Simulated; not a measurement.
The cell is LuCuS₂ (P3m1) from a database of computed structures; cell and atoms were relaxed with r2SCAN. The symmetry is P3m1 (No. 156, trigonal); a = 3.839 Å, c = 6.069 Å in the conventional setting, 19.37 Å³ an atom. Around Lu lie 6 S at 2.62–2.75 Å; around Cu lie 4 S at 2.28–2.35 Å; around S lie 1 Cu at 2.28 Å and 3 Lu at 2.62 Å; around S lie 3 Cu at 2.35 Å and 3 Lu at 2.75 Å.

```cif
data_structure
_symmetry_space_group_name_H-M 'P3m1'
_symmetry_Int_Tables_number 156
_cell_length_a 3.8392
_cell_length_b 3.8392
_cell_length_c 6.0694
_cell_angle_alpha 90.000
_cell_angle_beta 90.000
_cell_angle_gamma 120.000
_cell_volume 77.47
loop_
_atom_site_label
_atom_site_type_symbol
_atom_site_symmetry_multiplicity
_atom_site_Wyckoff_symbol
_atom_site_fract_x
_atom_site_fract_y
_atom_site_fract_z
_atom_site_occupancy
Lu1 Lu 1 b 0.33333 0.66667 0.00326 1
Cu1 Cu 1 c 0.66667 0.33333 0.39670 1
S1 S 1 c 0.66667 0.33333 0.77279 1
S2 S 1 a 0.00000 0.00000 0.27025 1
```

The questions ask for values computed with an electronic-structure code on this geometry. (Simulation; no magnetic order is allowed.)

(1) What gap does LDA give, and where are the band edges?

(2) Estimate the gap with PBE on 12×12×4.

(3) What does r2SCAN give for the gap (12×12×4 mesh)?

(4) What does DDH-PBE0 give for the gap (6×6×4 mesh)?

(5) Order these levels by the gap that they give, smallest first.
A. LDA
B. PBE
C. HSE06
D. DDH-PBE0
E. r2SCAN
F. PBE0

(6) How strongly does the crystal screen a field with clamped ions (r2SCAN)?

(7) Relaxed again with PBEsol, is the cell stable at the zone centre, and where do its optical modes lie?

(8) How do the levels compare, in gap and in cost?

Answers

(1) The LDA gap is indirect, 1.25 eV (Γ to L), below the direct gap of 1.71 eV at Γ.

(2) With PBE the valence top lies at Γ and the conduction bottom at L, 1.35 eV higher; the smallest vertical gap, at Γ, is 1.82 eV. The gap differs by +0.10 eV from LDA's.

(3) The r2SCAN gap is indirect, 1.63 eV (Γ to L), below the direct gap of 2.30 eV at Γ. The gap differs by +0.38 eV from LDA's.

(4) DDH-PBE0 gives an indirect gap of 2.14 eV, from Γ to L; the least direct gap is 2.73 eV at Γ. The share of exact exchange is 0.116. The gap differs by +0.89 eV from LDA's.

(5) A (1.25 eV), B (1.35 eV), E (1.63 eV), D (2.14 eV), C (2.41 eV), F (3.10 eV).

(6) The clamped-ion dielectric constant comes out as 7.76 along x and y, 7.51 along z. Born charges, averaged over directions: Lu +3.80, Cu +0.70, S -2.28 to -2.22 e.

(7) The zone-centre optical frequencies run from 88 to 349 cm⁻¹, none imaginary (the rest of the zone wasn't tested). With the long-range field the highest mode reaches 361 cm⁻¹. By the program's warning the force constants, and with them frequencies and ε⁰, aren't converged on this mesh.

(8) r2SCAN covers 26 % of the step from PBE to HSE06, while HSE06 needs about 9 times r2SCAN's cost (on a coarser mesh). All these functionals give a gap of the same kind, indirect.

The meshes of the hybrids are coarse, so their gaps aren't converged to the digits shown.

Set aside, since their points miss a band edge that the other levels read or their mesh is too coarse: HSE06+SOC.

Time and hardware: 13 timed runs behind this needed 7.9 s to 5.5 min of wall time each (median 86 s), on 2 threads of Intel Xeon Platinum 8488C (Sapphire Rapids). Of these: LDA single point (4 atoms), 7.9 s; r2SCAN single point (4 atoms), 17 s; PBE relaxation (4 atoms), 41 s; r2SCAN relaxation (4 atoms), 86 s; PBEsol phonon run, 2 min; PBE0 single point (4 atoms), 2.5 min. Launch command: `dft run input.yaml --threads 2 --pin off --max-ram 2211MiB --backend cpu --events-out ev --progress --plain --runs-dir out`. Each time covers all that its run computed. The hosts were shared with other jobs. The program was a development build.
